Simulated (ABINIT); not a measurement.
Runs of ABINIT 10.8.3 (patched build) on P2W. Symmetry: C2/m, No. 12, monoclinic system. Conventional cell: a = 8.500 Å, b = 3.168 Å, c = 7.466 Å, α = 90.00°, β = 119.37°, γ = 90.00°. W (site symmetry m) is surrounded by 8 P at 2.46 to 2.64 Å. Around P (site symmetry m) lie 5 W at 2.49 to 2.64 Å and 3 P at 2.76 to 2.78 Å. P (site symmetry m) is surrounded by 1 P at 2.19 Å and 3 W at 2.46 to 2.48 Å. 

| task | level | potentials or basis | cell | k mesh | cell freedom (optcell) | cutoff smearing ecutsm (Ha) | optimiser (ionmov) | force stop (Ha/bohr) | gap on the mesh (eV) | pressure (GPa) | relaxed volume (Å³/atom) | largest force (eV/Å) |
| --- | --- | --- | --- | --- | --- | --- | --- | --- | --- | --- | --- | --- |
| relaxation of cell and atoms | LDA | JTH PAW LDA v2.0 | relaxed | 6 × 6 × 3 | 2 | 0.5 | 2 | 0.0005 | none | -0.1 | 14.24 | 0.01 |
| band structure | PBEsol | JTH PAW PBE v2.0 | as given | 9 × 9 × 4 | - | - | - | - | none | -2.1 | - | 0.16 |
| single point | PBEsol | JTH PAW PBE v2.0 | as given | 9 × 9 × 4 | - | - | - | - | none | -2.1 | - | 0.16 |
| relaxation of cell and atoms | PBEsol | JTH PAW PBE v2.0 | relaxed | 6 × 6 × 3 | 2 | 0.5 | 2 | 0.0005 | none | -0.1 | (a) | 0.01 |
| band structure | LDA | JTH PAW LDA v2.0 | as given | 9 × 9 × 4 | - | - | - | - | none | -5.7 | - | 0.17 |
| single point | PBEsol | JTH PAW PBE v2.0 | atoms moved at random, drawn with an rms of 0.05 Å | 9 × 9 × 4 | - | - | - | - | none | -1.7 | - | 1.18 |

Alike in all rows: no spin polarisation; cutoff (eV) 544; smearing fermi-dirac 0.05 eV.

Estimate the missing entries.

(a) 14.48.

Caveats: the PAW data sets were made with another functional, which shifts forces and pressure a little (some runs); spin-orbit coupling is left out, which moves the levels of the heavy elements (some runs).

A k mesh can miss the band edges, and the runs leave out spin-orbit coupling on W.

A gap of «none» marks a metal or a gap under the smearing width.

Wall times with 6 atoms in the input: LDA band structure, 1.8 min; PBEsol band structure, 1.9 min; PBEsol single point (2 runs), 95 s to 3.1 min each; LDA cell relaxation, 5.2 min; PBEsol cell relaxation, 6 min. They ran on 4 MPI ranks of Arm Neoverse V2. Launch command: `mpirun --bind-to none -np 4 abinit run.abi > log 2>&1`. The times give a sense of scale, and aren't a controlled comparison. The hosts were shared with other jobs, which can slow a run.
